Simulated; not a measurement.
The system is TiBr2.

```
CELL_PARAMETERS angstrom
3.62900 0.00000 0.00000
-1.81450 3.14281 0.00000
0.00000 0.00000 6.49200
ATOMIC_POSITIONS crystal
Br 0.66667 0.33333 0.75000
Br 0.33333 0.66667 0.25000
Ti 0.00000 0.00000 0.00000
```

Base run:

```yaml
Program: an electronic-structure code
Functional: PBEsol
Potentials_or_basis: built-in PAW
Cutoff: "420 eV (not typed: the program's choice for these potentials)"
k_mesh: 8 × 8 × 4
Occupations: fermi-dirac, width 0.05 eV
Spin: no spin polarisation
Hubbard_terms: Ti d U = 4 eV
```

Its results: band gap on the k mesh none (metal or under the smearing width); pressure -0.4 GPa; largest force 0.200 eV/Å.

Question: The run is repeated on the same cell with these changes: hubbard terms from Ti d U = 4 eV to Ti d U = 6 eV. What comes out?

Answer: Band gap on the k mesh none (metal or under the smearing width); pressure 1.7 GPa; largest force 0.021 eV/Å.

Caveats: the cell's inner coordinates are idealised or old, which leaves forces on the atoms; this functional lacks dispersion, which binds the layers, so the pressure and a relaxed spacing across them are unreliable; U without spin polarisation on a metal has little footing; the PAW data sets come from PBE, with cores solved anew for the run's functional, which leaves a small shift of forces and pressure.

Time and hardware: of two timed runs behind this (PBEsol+U band structure; inputs of 3 atoms), the shorter needed 4.4 s of wall time and the longer 4.9 s, on 2 threads of Intel Xeon Platinum 8488C (Sapphire Rapids). The hosts were shared, so the times are rough. The program was a development build.
